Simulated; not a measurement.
GaBO$_{3}$ single point

The input, for the program (plane waves, PAW):

```yaml
crystal:
  lattice:
    - [2.290524, 3.967299, 0.0]
    - [-2.290524, 3.967299, 0.0]
    - [0.0, -2.644866, 4.741148]
  atoms:
    - { symbol: Ga, position: [0.0, 0.0, 0.0] }
    - { symbol: Ga, position: [0.5, 0.5, 0.5] }
    - { symbol: B, position: [0.25, 0.25, 0.75] }
    - { symbol: B, position: [0.75, 0.75, 0.25] }
    - { symbol: O, position: [0.55201, 0.25, 0.75] }
    - { symbol: O, position: [0.94799, 0.55201, 0.75] }
    - { symbol: O, position: [0.25, 0.94799, 0.75] }
    - { symbol: O, position: [0.44799, 0.75, 0.25] }
    - { symbol: O, position: [0.05201, 0.44799, 0.25] }
    - { symbol: O, position: [0.75, 0.05201, 0.25] }
  symmetry: { tolerance: 0.0003 }
kpoints:
  mp_grid: { grid: [7, 7, 7], shift: [0, 0, 0] }
  band_path:
    path:
      - [0.0, 0.0, 0.0]
      - [0.0, 0.0, 0.5]
      - [0.28146651, -0.28146651, 0.5]
      - [0.28146651, -0.43706697, 0.21853349]
      - [0.5, 0.0, 0.0]
      - [0.0, 0.0, 0.0]
      - [0.35926674, -0.35926674, 0.0]
      - [0.28146651, -0.35926674, 0.35926674]
      - [0.0, -0.5, 0.5]
      - [0.0, 0.0, 0.0]
    npoints: 6
magnetization:
  spin_polarized: false
scf:
  occupations: { method: fermi_dirac, width: 0.0104 }
  lower_state_search: "off"
  max_iter: 200
hamiltonian:
  pseudopotentials: { kind: paw }
  xc: r2scan
basis:
  ecutwfc: 500
  fft_grid_basis: typed
output:
  forces: true
  stress: true
  eigenvalues: true
  bader: true
  populations: true
  elf: true
  write_potential: true
  volumetric_format: npy
  dos:
    e_range: [-12, 8]
    de: 0.05
    projected: { site_lists: { B: [B], Ga: [Ga], O: [O] } }
checkpoint:
  read: saved_state
```

The run starts from an earlier solution of this cell. 

Output (shortened):

```
SCF iter   1: F=-11312.9681 eV  Δρ=1.35e-3  dr2=3.40e-4  dr2_τ=7.57e-4
SCF iter   2: F=-11312.9682 eV  Δρ=6.68e-4  dr2=6.12e-5  dr2_τ=9.86e-5
SCF iter   3: F=-11312.9682 eV  Δρ=1.93e-4  dr2=9.55e-6  dr2_τ=6.38e-6
SCF iter   4: F=-11312.9682 eV  Δρ=3.76e-5  dr2=5.72e-7  dr2_τ=1.73e-7
SCF iter   5: F=-11312.9682 eV  Δρ=2.26e-5  dr2=9.33e-8  dr2_τ=1.08e-7
SCF iter   6: F=-11312.9682 eV  Δρ=2.68e-6  dr2=1.85e-9  dr2_τ=1.05e-9
Free energy (F): -11312.9682 eV
Harris-Foulkes:  -11312.9682 eV  (|F-HF|=5.24e-9)
Internal energy: -11312.9682 eV  (E = F + TS)
E sigma→0 (E₀):  -11312.9682 eV
Fermi energy:    9.7457 eV
--- Stress (GPa, compression-positive) ---
       -2.7608       0.0000       0.0000
        0.0000      -2.7608       0.0000
        0.0000       0.0000      -0.5974
  P = ⅓ Tr σ = -2.0397 GPa (-20.397 kbar)
--- Löwdin populations: 10 sites ---
  site symbol       q [e]
     0     Ga     11.8586
     1     Ga     11.8586
     2      B      2.3385
     3      B      2.3385
     4      O      6.5492
     5      O      6.5492
     6      O      6.5492
     7      O      6.5492
     8      O      6.5492
     9      O      6.5492
  spilling = 0.0046 (of n_electrons = 68.0000)
--- Bader charges: 10 sites ---
  site symbol  charge [e]  shift [e]
     0     Ga      2.0720     0.0118
     1     Ga      2.0720     0.0118
     2      B      2.4245     0.0005
     3      B      2.4244     0.0005
     4      O     -1.4988     0.0038
     5      O     -1.4988     0.0038
     6      O     -1.4988     0.0038
     7      O     -1.4988     0.0038
     8      O     -1.4988     0.0038
     9      O     -1.4988     0.0038
```

Absolute energies hang on the potentials; compare differences alone.

Origin: a database entry at a rescaled volume.

Timing: the run behind this (10 atoms in its input) took 1.8 min on one thread (processor not recorded). The program was a development build.
